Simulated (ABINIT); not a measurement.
Crystal: Si.

```
Si
1.0
    -2.37137    2.37137    1.32927
     2.37137   -2.37137    1.32927
     2.37137    2.37137   -1.32927
Si
2
Direct
  0.50000 0.50000 0.00000
  0.25000 0.75000 0.50000
```

This isn't the form of Si at room conditions, which is diamond.

Base run:

```yaml
Program: ABINIT 10.8.3 (patched build)
Functional: AM05
Potentials_or_basis: JTH PAW PBE v2.0
Cutoff: 490 eV
k_mesh: 11 × 11 × 11
Occupations: fermi-dirac, width 0.05 eV
Spin: no spin polarisation
```

Its results: band gap on the k mesh none (metal or under the smearing width); pressure -0.8 GPa.

Question: After a change of settings the same cell gave: band gap on the k mesh none (metal or under the smearing width); pressure 3.2 GPa. Which change was it?
A. functional from AM05 to SCAN
B. functional from AM05 to RPBE
C. functional from AM05 to PBE
D. functional from AM05 to revPBE

Answer: C.

PBE binds less tightly than AM05, so the same cell stands under more pressure.

Caveats: the PAW data sets were made with another functional, which shifts forces and pressure a little (some runs).

Run times: 11 timed runs behind this (inputs of 2 atoms) took 19 to 87 s of wall time each (median 21 s), on one thread of Arm Neoverse V2. For example: PBE single point, 21 s; revPBE single point, 21 s; AM05 single point, 21 s; RPBE single point, 21 s; SCAN single point, 87 s. This isn't a like-for-like benchmark. The hosts were shared with other jobs.
